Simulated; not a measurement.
**Where the states of TiSb2 lie**

```cif
data_structure
_symmetry_space_group_name_H-M 'I4/mcm'
_symmetry_Int_Tables_number 140
_cell_length_a 6.6528
_cell_length_b 6.6528
_cell_length_c 5.8071
_cell_angle_alpha 90.000
_cell_angle_beta 90.000
_cell_angle_gamma 90.000
_cell_volume 257.02
loop_
_atom_site_label
_atom_site_type_symbol
_atom_site_symmetry_multiplicity
_atom_site_Wyckoff_symbol
_atom_site_fract_x
_atom_site_fract_y
_atom_site_fract_z
_atom_site_occupancy
Ti1 Ti 4 a 0.00000 0.00000 0.25000 1
Sb1 Sb 8 h 0.15159 0.65159 0.00000 1
```

The runs use the primitive cell with vectors (-3.326, 3.326, 2.904), (3.326, -3.326, 2.904), (3.326, 3.326, -2.904) Å, to which the k mesh refers.

Symmetry: I4/mcm, No. 140, tetragonal system. The conventional cell has a = 6.653 Å, b = 6.653 Å, c = 5.807 Å, α = 90.00°, β = 90.00°, γ = 90.00°. Ti (site symmetry 422) is surrounded by 2 Ti at 2.90 Å and 8 Sb at 2.92 Å. Around Sb (site symmetry m2m) lie 1 Sb at 2.85 Å and 4 Ti at 2.92 Å.

Structure: COD 8100156, as refined from experiment and not relaxed.

No spin–orbit coupling, which matters for the heavy atoms here.

All numbers below come from an electronic-structure code, DFT, PBE, all-electron LAPW, scalar-relativistic.

Numerical set-up: a Γ-centred 7×7×7 k mesh, Fermi–Dirac smearing of 0.03 eV, basis error target 1 meV/atom, no spin polarisation.

(1) Which of the resolved shells contributes most within 0.3 eV of the Fermi level?

(2) Where is the centre of the filled Ti 3d states between -14 eV and the top of the filled states?

(3) Tabulate the density of states.

Answers

(1) Ti 3d, with 61 % of all states there; Sb 5p follows with 32 %.

(2) -2.09 eV from the Fermi level.

(3) States per eV and cell, averaged over 0.6 eV, from -10.0 to 3.0 eV, with energies (bin centres) from the Fermi level; empty bins are left out. The partial columns, the largest 4 alone, are projections on Löwdin-orthogonalised atomic shells (those that the program's projection atoms carry: the occupied ones and, for some elements, an empty d or f shell; other empty shells have no column), summed over atoms of an element. Weights on diffuse s and p shells depend on that basis and aren't pure angular character.
| E (eV) | total | Sb 5p | Ti 3d | Sb 5s | Ti 4s |
| --- | --- | --- | --- | --- | --- |
| -9.8 | 1.99 | 0.34 | 0.07 | 1.45 | 0.12 |
| -9.2 | 2.65 | 0.38 | 0.13 | 2.02 | 0.10 |
| -8.6 | 2.77 | 0.30 | 0.17 | 2.17 | 0.10 |
| -8.0 | 1.36 | 0.10 | 0.10 | 1.12 | 0.03 |
| -6.2 | 0.01 | 0.01 | 0.00 | 0.00 | 0.00 |
| -5.6 | 1.11 | 0.89 | 0.09 | 0.04 | 0.07 |
| -5.0 | 2.89 | 2.27 | 0.25 | 0.16 | 0.18 |
| -4.4 | 3.07 | 2.34 | 0.27 | 0.26 | 0.15 |
| -3.8 | 2.72 | 1.93 | 0.32 | 0.28 | 0.13 |
| -3.2 | 3.25 | 2.31 | 0.55 | 0.20 | 0.12 |
| -2.6 | 4.47 | 3.03 | 1.10 | 0.16 | 0.08 |
| -2.0 | 4.37 | 2.80 | 1.28 | 0.13 | 0.05 |
| -1.4 | 4.37 | 2.44 | 1.68 | 0.10 | 0.05 |
| -0.8 | 5.46 | 2.01 | 3.21 | 0.06 | 0.04 |
| -0.2 | 1.70 | 0.57 | 1.07 | 0.01 | 0.01 |
| 0.4 | 4.35 | 1.11 | 2.79 | 0.15 | 0.13 |
| 1.0 | 5.26 | 0.94 | 3.71 | 0.30 | 0.10 |
| 1.6 | 7.49 | 1.04 | 5.62 | 0.46 | 0.09 |
| 2.2 | 6.37 | 1.76 | 3.75 | 0.41 | 0.11 |
| 2.8 | 5.10 | 2.19 | 2.17 | 0.20 | 0.13 |

Cost: the run behind this (6 atoms in its input) needed 26 s (wall time) on 2 threads of AMD EPYC 9R45 (Zen 5). The command was `dft run input.yaml --threads 2 --pin off --max-ram 6144MiB --backend cpu --events-out ev --progress --plain --runs-dir out`. The host was shared with other jobs. The program was a development build.
